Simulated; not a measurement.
Space group Pm-3m (No. 221). a = 4.000 Å, b = 4.000 Å, c = 4.000 Å, α = 90.00°, β = 90.00°, γ = 90.00°
| atom | site | symmetry | x | y | z |
| --- | --- | --- | --- | --- | --- |
| Ag | 1a | m-3m | 0.0000 | 0.0000 | 0.0000 |
| Pt | 3c | 4/mm.m | 0.0000 | 0.5000 | 0.5000 |

Equation of state of this AgPt$_{3}$ structure (not necessarily the ground state), with shape and atoms relaxed at each volume where symmetry leaves them free. It has no gap at any of these volumes. Level of theory: DFT PBE, scalar-relativistic, plane waves, PAW.

Settings: cutoff 420 eV, Γ-centred mesh 10×10×10 on the computed 4-atom cell, Gaussian smearing of 0.10 eV; no spin polarisation.

| V (Å³/atom) | E − E(largest V) (meV/atom) | P (GPa) |
| --- | --- | --- |
| 14.075 | 109.46 | 36.74 |
| 14.555 | 18.09 | 24.72 |
| 15.035 | -40.58 | 14.83 |
| 15.515 | -72.36 | 6.69 |
| 15.995 | -81.99 | 0.00 |
| 16.474 | -73.43 | -5.48 |
| 16.954 | -49.96 | -9.98 |
| 17.594 | 0.00 | -14.74 |

Problem. Fit a third-order Birch–Murnaghan equation to E(V).

Solution. V0 = 15.99 Å³/atom, B0 = 202 GPa, B0' = 5.5.

Spin-orbit coupling is left out, which matters for the bands of heavy elements.

Cost: 8 runs of about 1.6 core-minutes in all, on Arm Neoverse V1 (shared hosts).